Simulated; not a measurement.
## AlNi3: the effect of functional

AlNi3:

```
Ni Al
1.0
     3.49941    0.00000    0.00000
     0.00000    3.49941    0.00000
     0.00000    0.00000    3.49941
Ni Al
3 1
Direct
  0.50000 0.50000 0.00000
  0.50000 0.00000 0.50000
  0.00000 0.50000 0.50000
  0.00000 0.00000 0.00000
```

The cell is a database's computed one.

The cell isn't the ideal one: volume scaled by 0.98.

Alike in all runs:

```yaml
Program: an electronic-structure code
Task: single point
Potentials_or_basis: all-electron LAPW, scalar-relativistic
Cutoff: 291 eV (chosen from the basis error)
Basis_error_allowed: 0.002 eV/atom
k_mesh: 8 × 8 × 8
Occupations: fermi-dirac, width 0.05 eV
Spin: collinear spin, ferromagnetic start
Starting_moments: "[1.0, 1.0, 1.0, 0.0] μB"
```

Q: One run gave: pressure -3.6 GPa; moment 0.46 μB. Which functional did it use?
A. r2SCAN
B. LDA
C. PBEsol

A: B.

| functional | pressure (GPa) | moment (μB) |
| --- | --- | --- |
| LDA | -3.6 | 0.46 |
| PBEsol | 3.5 | 0.64 |
| r2SCAN | 4.9 | 0.87 |

Wall-clock times with 4 atoms in the input: LDA single point, 11 s; PBEsol single point, 11 s; r2SCAN single point, 18 s. They ran on 4 threads of Intel Xeon Platinum 8488C (Sapphire Rapids). This isn't a like-for-like benchmark. The hosts were shared, and the program was a development build.
